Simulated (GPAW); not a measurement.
# GaN (F-43m) in GPAW: settings compared

One crystal, GaN, is run at these levels: MS2, PBE, SCAN, TASK; tasks: equation of state, band structure.

Everything below comes from runs of GPAW 26.7.0. Logs are shortened: lines on timing, memory, paths and dates and some standing lists are left out, and cuts for length are marked. The log counts tension as positive stress, the text compression.

**The experiment to reproduce.**

A printed reference work, textbook reports, for a bulk crystal of GaN at 0 K: band gap 3.299 eV (direct).

The results are compared with them further down.

### Step 1. The structure

Symmetry: F-43m, No. 216, cubic system. The conventional cell has a = 4.507 Å, b = 4.507 Å, c = 4.507 Å, α = 90.00°, β = 90.00°, γ = 90.00°. Around Ga (site symmetry -43m) lie 4 N at 1.95 Å. Around N (site symmetry -43m) lie 4 Ga at 1.95 Å.

The cell is a database's computed one.

### Step 2. Equation of state, MS2

File run.py:

```python
from ase.eos import EquationOfState
from ase.io import Trajectory, read
from ase.units import GPa
from gpaw import GPAW, PW

atoms = read('POSCAR')

traj = Trajectory('eos.traj', 'w')
volumes, energies = [], []
for x in [0.94, 0.96, 0.98, 1.0, 1.02, 1.04, 1.06]:
    a = atoms.copy()
    a.set_cell(atoms.cell * x**(1 / 3), scale_atoms=True)
    calc = GPAW(mode=PW(800),
                xc='MGGA_X_MS2+GGA_C_REGTPSS',
                kpts={'size': (10, 10, 10), 'gamma': True},
                occupations={'name': 'fermi-dirac', 'width': 0.05},
                nbands=11,
                convergence={'density': 1e-05, 'energy': 1e-05},
                maxiter=150,
                txt=f'eos-{x:.2f}.txt')
    a.calc = calc
    energies.append(a.get_potential_energy(force_consistent=True))
    volumes.append(a.get_volume())
    p = -a.get_stress()[:3].mean() / GPa
    calc.write(f'eos-{x:.2f}.gpw')
    traj.write(a)
    print(f'{x:.2f} {volumes[-1]:10.4f} A^3 {energies[-1]:14.6f} eV {p:9.3f} GPa', flush=True)

v0, e0, B = EquationOfState(volumes, energies, eos='birchmurnaghan').fit()
print(f'V0 = {v0:.4f} A^3, E0 = {e0:.6f} eV, B0 = {B / GPa:.2f} GPa')
```

File POSCAR:

```
GaN
1.0
    0.0000000000      2.2535006075      2.2535006075
    2.2535006075      0.0000000000      2.2535006075
    2.2535006075      2.2535006075      0.0000000000
Ga N
1 1
Direct
    0.0000000000      0.0000000000      0.0000000000
    0.2500000000      0.2500000000      0.2500000000
```

Potentials or basis: GPAW PAW data sets (gpaw-data 1.2.1), pw.

Started as:

```bash
> OMP_NUM_THREADS=1 python run.py
```

Output:

```text
__  _  _
 | _ |_)|_||  |
 |__||  | ||/\| - 26.7.0

Input parameters:
  mode=PW(ecut=800.0),
  convergence={'density': 1e-05, 'energy': 1e-05},
  kpts=MonkhorstPack(size=(10, 10, 10), gamma=True),
  maxiter=150,
  nbands=11,
  occupations=Occupations(name='fermi-dirac', width=0.05),
  xc=XC(name='MGGA_X_MS2+GGA_C_REGTPSS')

Diagonalizing LCAO Hamiltonian
Converting LCAO to pw mode

           N
       Ga

Atoms  # Å, Bohr magnetons
|   | symbol |        x |        y |        z |    initial magnetic moments |
|---|--------|----------|----------|----------|-----------------------------|
| 0 |     Ga | 0.000000 | 0.000000 | 0.000000 | ( 0.0000,  0.0000,  0.0000) |
| 1 |      N | 1.103749 | 1.103749 | 1.103749 | ( 0.0000,  0.0000,  0.0000) |

Unit cell  # Å
| periodic |        x |        y |        z |  lengths |    angles |
|----------|----------|----------|----------|----------|-----------|
|      yes | 0.000000 | 2.207498 | 2.207498 | 3.121873 | 60.000000 |
|      yes | 2.207498 | 0.000000 | 2.207498 | 3.121873 | 60.000000 |
|      yes | 2.207498 | 2.207498 | 0.000000 | 3.121873 | 60.000000 |

Number of symmetries: 24
Symmetry operations  # r_c * U_cc + t_c -> r_c
|    | kind |            matrix            |
|----|------|------------------------------|
|  0 |  E   |  1, 0, 0,  0, 1, 0,  0, 0, 1 |
|  1 |  σ   |  1, 0, 0,  0, 0, 1,  0, 1, 0 |
|  2 |  σ   |  1, 0,-1,  0, 1,-1,  0, 0,-1 |
|  3 |  C3  |  1, 0,-1,  0, 0,-1,  0, 1,-1 |
|  4 |  C3  |  1,-1, 0,  0,-1, 1,  0,-1, 0 |
|  5 |  σ   |  1,-1, 0,  0,-1, 0,  0,-1, 1 |
|  6 |  σ   |  0, 1, 0,  1, 0, 0,  0, 0, 1 |
|  7 |  C3  |  0, 1, 0,  0, 0, 1,  1, 0, 0 |
|  8 |  C2  |  0, 1,-1,  1, 0,-1,  0, 0,-1 |
|  9 |  S4  |  0, 1,-1,  0, 0,-1,  1, 0,-1 |
| 10 |  C3  |  0, 0, 1,  1, 0, 0,  0, 1, 0 |
| 11 |  σ   |  0, 0, 1,  0, 1, 0,  1, 0, 0 |
| 12 |  S4  |  0, 0,-1,  1, 0,-1,  0, 1,-1 |
| 13 |  C3  |  0, 0,-1,  0, 1,-1,  1, 0,-1 |
| 14 |  S4  |  0,-1, 1,  1,-1, 0,  0,-1, 0 |
| 15 |  C2  |  0,-1, 1,  0,-1, 0,  1,-1, 0 |
| 16 |  C3  |  0,-1, 0,  1,-1, 0,  0,-1, 1 |
| 17 |  S4  |  0,-1, 0,  0,-1, 1,  1,-1, 0 |
| 18 |  S4  | -1, 1, 0, -1, 0, 1, -1, 0, 0 |
| 19 |  C3  | -1, 1, 0, -1, 0, 0, -1, 0, 1 |
| 20 |  C3  | -1, 0, 1, -1, 1, 0, -1, 0, 0 |
| 21 |  S4  | -1, 0, 1, -1, 0, 0, -1, 1, 0 |
| 22 |  σ   | -1, 0, 0, -1, 1, 0, -1, 0, 1 |
| 23 |  C2  | -1, 0, 0, -1, 0, 1, -1, 1, 0 |

BZ-sampling:
  Number of BZ points: 1000
  Number of IBZ points: 47

  Monkhorst-Pack size: [10, 10, 10]
  Monkhorst-Pack shift: [0.05, 0.05, 0.05]

K-points  # in reciprocal-cell coordinates
|     |                                coordinates |     weight |
|-----|--------------------------------------------|------------|
|   0 | (  0.00000000,   0.00000000,   0.00000000) | 0.00100000 |
|   1 | (  0.10000000,   0.10000000,   0.00000000) | 0.00600000 |
|   2 | (  0.10000000,   0.10000000,   0.10000000) | 0.00800000 |
|   3 | (  0.20000000,   0.10000000,   0.10000000) | 0.01200000 |
|   4 | (  0.20000000,   0.20000000,   0.00000000) | 0.00600000 |
|   5 | (  0.20000000,   0.20000000,   0.10000000) | 0.02400000 |
|   6 | (  0.20000000,   0.20000000,   0.20000000) | 0.00800000 |
|   7 | (  0.30000000,   0.20000000,   0.10000000) | 0.02400000 |
|   8 | (  0.30000000,   0.20000000,   0.20000000) | 0.02400000 |
|   9 | (  0.30000000,   0.30000000,   0.00000000) | 0.00600000 |
| ... |                                            |            |
|  46 | (  0.50000000,   0.50000000,   0.50000000) | 0.00400000 |

Plane wave coefficients: 1117
Cutoff: 800.0 eV

Spin-components: 1 (collinear spins)
Bands:           11
Projectors:      10
Spin-degeneracy: 2
Datatype:        complex128

Parallelization:
  kpt:    1
  domain: 1
  band:   1

Density:
  Valence electrons: 8.0
  Components: 1
  Grid points: [21 21 21]
  Charge: 0.0  # |e|

Potential:
  Grid points: [21 21 21]

species:
  Ga:
    name:    Gallium
    Z:       31.0
    valence: 3
    core:    28
    charge:  0.0  # [|e|]
    compensation charges:
      type: gauss
      rc: 0.37  # [Å]
      lmax: 2
    cutoffs:
      filter: 2.06  # [Å]
      core: 4.17  # [Å]
    projectors
    | kind |    occ | energy [eV] | rcut [Å] |
    |------|--------|-------------|----------|
    |   4s |  2.000 |      -8.945 |    1.164 |
    |   4p |  1.000 |      -2.580 |    1.164 |
    |    s |        |      18.266 |    1.164 |
    |    p |        |      24.631 |    1.164 |
    |    d |        |       0.000 |    1.164 |

    Using partial waves for Ga as LCAO basis

  N:
    name:    Nitrogen
    Z:       7.0
    valence: 5
    core:    2
    charge:  0.0  # [|e|]
    compensation charges:
      type: gauss
      rc: 0.18  # [Å]
      lmax: 2
    cutoffs:
      filter: 1.11  # [Å]
      core: 0.96  # [Å]
    projectors
    | kind |    occ | energy [eV] | rcut [Å] |
    |------|--------|-------------|----------|
    |   2s |  2.000 |     -18.583 |    0.603 |
    |   2p |  3.000 |      -7.089 |    0.529 |
    |    s |        |       8.629 |    0.603 |
    |    p |        |      20.123 |    0.529 |
    |    d |        |       0.000 |    0.577 |

    Using partial waves for N as LCAO basis

Reference energy: -54366.393033  # eV

eigensolver:
  PPCG
  Converge bands: occupied
  niter=2

density mixing:
  MSR1-Mixer
  Pratt-step length: 0.05
  Maximum mixing coefficient: 0.75
  Old densities: 10
  SVD Regularization: 0.005
  Good broyden scale: 1.0
  Trust region scale: 1.0
  Backstep threshold: 4.0
  History deletion threshold: 6.0
  Fourier metric: weight=20.0, sigma=0.015

occupation numbers:
  Fermi-Dirac:
    width: 0.0500  # eV

poisson solver:
  ecut: 6400.0  # eV

xc functional:
  name: MGGA_X_MS2+GGA_C_REGTPSS with 2 nearest neighbor stencil

convergence criteria:
- Maximum integral of absolute [dens]ity change: 1e-05 electrons / valence electron
- Maximum [total energy] change in last 3 cyles: 1e-05 eV / valence electron
- Maximum integral of absolute [eigenst]ate change: 4e-08 eV^2 / valence electron
maximum number of iterations: 150

SCF iterations
|iter     | |      energy | eigst |  dens |
|---------|-|-------------|-------|-------|
|iter:   1| |  -25.949330 | +0.18 |       |
|iter:   2| |  -14.890396 | -0.75 | -0.51 |
|iter:   3| |  -14.869946 | -1.45 | -0.66 |
|iter:   4| |  -14.707421 | -1.25 | -0.82 |
|iter:   5| |  -14.814983 | -1.66 | -1.19 |
|iter:   6| |  -14.832033 | -2.81 | -1.59 |
|iter:   7| |  -14.824693 | -2.78 | -1.82 |
|iter:   8| |  -14.826527 | -4.46 | -2.68 |
|iter:   9| |  -14.826561 | -4.73 | -2.85 |
|iter:  10| |  -14.826563c| -5.92 | -3.43 |
|iter:  11| |  -14.826562c| -7.81c| -4.15 |
|iter:  12| |  -14.826562c| -8.40c| -4.64 |
|iter:  13| |  -14.826562c| -8.38c| -5.20c|

Converged in 13 steps
Energy contributions relative to reference atoms: (reference = -54366.393033)

Energy contributions:
  Kinetic:          41.396272
  Coulomb:         -35.573605
  Zero:              0.139549
  External:          0.000000
  Xc:              -20.788778
  Entropy:          -0.000000
  Spinorbit:         0.000000
  ----------------------------
  Free energy:     -14.826562
  Extrapolated:    -14.826562

dipole moment: (-12.329575, -12.329575, -12.329575)  # |e|*Ang

Fermi level: 8.000
Eigenvalues  # (at kpt = [0.000, 0.000, 0.000])
| band index |      eig [eV] | occ [0-2] |
|------------|---------------|-----------|
|          0 |       -10.284 |     2.000 |
|          1 |         6.917 |     2.000 |
|          2 |         6.917 |     2.000 |
|          3 |         6.917 |     2.000 |
|          4 |         9.168 |     0.000 |
|          5 |        18.162 |     0.000 |
|          6 |        18.162 |     0.000 |
|          7 |        18.162 |     0.000 |
|          8 |        25.720 |     0.000 |
|          9 |        26.101 |     0.000 |
|         10 |        26.109 |     0.000 |

Gap: 2.252 eV
Transition (v -> c):
  (s=0, k=0, n=3, [0.00, 0.00, 0.00]) -> (s=0, k=0, n=4, [0.00, 0.00, 0.00])
No difference between direct/indirect transitions

Stress tensor  # eV/Ang^3
|         x |         y |         z |
|-----------|-----------|-----------|
| -0.150229 | -0.000000 |  0.000000 |
| -0.000000 | -0.150229 | -0.000000 |
|  0.000000 | -0.000000 | -0.150229 |

# Writing to eos-0.94.gpw (mode='')
```

Run time: 5.6 min. Hardware: 1 thread of Intel Xeon at 2.80GHz (Skylake/Cascade Lake), shared host; peak memory 0.51 GiB.

Results:

* Equilibrium volume: 11.86 Å³/atom (rough: see the caveat)
* Bulk modulus: 205 GPa (rough)

Energy against volume, from the lowest point:
| volume (Å³/atom) | energy (meV/atom) |
| --- | --- |
| 10.757 | 77.66 |
| 10.986 | 46.73 |
| 11.215 | 24.34 |
| 11.444 | 9.54 |
| 11.673 | 1.51 |
| 11.902 | 0.00 |
| 12.131 | 3.61 |

Caveat: the data sets keep Ga 3d, Li 1s and Be 1s frozen, and some such compounds lay over 1.5 % in volume off other programs; the PAW data sets were made with another functional, which shifts forces and pressure a little.

(Part 1 of 3 ends here.)
